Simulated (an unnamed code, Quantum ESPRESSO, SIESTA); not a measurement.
## SrC2: programs and potentials compared

```xyz
3
Lattice="-2.0572 2.0572 3.3830 2.0572 -2.0572 3.3830 2.0572 2.0572 -3.3830" Properties=species:S:1:pos:R:3 pbc="T T T"
Sr    0.0000    0.0000    0.0000
C     0.0000    0.0000    3.9784
C     0.0000    0.0000    2.7876
```

Alike in all runs: task band structure; functional LDA; k mesh 9 × 9 × 9; occupations fermi-dirac, width 0.05 eV; no spin polarisation; no spin-orbit coupling. LDA stands for any of its common fits. Pressure is positive in compression and, in plane waves, holds the error of the finite cutoff. Gaps are the smaller of the mesh's and the band path's.

```tsv
program and potentials	plane-wave cutoff (eV)	notes	band gap (eV)	pressure (GPa)	largest force (eV/Å)
unnamed code, all-electron LAPW, scalar-relativistic	-	-	?	?	?
SIESTA, files PseudoDojo sr-lda-0.4.1-standard, DZP (energy shift 0.003 Ry; two zetas on semicore shells; d shell added on Sr)	-	atomic basis	1.79	6.83	10.055
Quantum ESPRESSO, GBRV 1.5 LDA	612	-	1.78	2.79	6.358
```

Task: Estimate from the other rows what the run with the unnamed code, all-electron LAPW, scalar-relativistic gave.

Result: Band gap 1.77 eV; pressure 2.49 GPa; largest force 5.996 eV/Å. The other rows, which needn't bracket it: band gap 1.78 to 1.79; pressure 2.79 to 6.83; largest force 6.358 to 10.055.

The unnamed code was a development build. The version of Quantum ESPRESSO was 7.5.
